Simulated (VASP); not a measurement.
LuN, 2 atoms in the cell. Symmetry: Fm-3m, No. 225, cubic system. The conventional cell has a = 4.762 Å, b = 4.762 Å, c = 4.762 Å, α = 90.00°, β = 90.00°, γ = 90.00°. Around Lu (site symmetry m-3m) lie 6 N at 2.38 Å. Around N (site symmetry m-3m) lie 6 Lu at 2.38 Å. 

| Item | Value |
| --- | --- |
| Program | VASP 6.6.1 |
| Task | single point |
| Functional | PBE |
| Potentials or basis | VASP PAW PBE potentials, release 64 (Lu, N) |
| Cutoff | 520 eV |
| k mesh | 16 × 16 × 16 |
| Occupations | gaussian, width 0.1 eV |
| Spin | no spin polarisation |
| Dipole correction | no |
| Further INCAR settings | ALGO = Normal; EDIFF = 1e-07; NBANDS = 22 |

Potentials or basis: VASP PAW PBE potentials, release 64 (Lu, N).

Command:

```console
$ cat potpaw_PBE.64/Lu/POTCAR potpaw_PBE.64/N/POTCAR > POTCAR
$ mpirun -np 1 vasp_std > vasp.out
```

Hardware: 1 thread of Intel(R) Xeon(R) Platinum 8488C (Sapphire Rapids), with other jobs on the host.

Q: How long does it take, and how much memory?

A: Wall time 83 s on 1 thread of Intel(R) Xeon(R) Platinum 8488C (Sapphire Rapids), on a shared host, peak memory 0.24 GiB. Counts: scf iterations 14, k points 145.
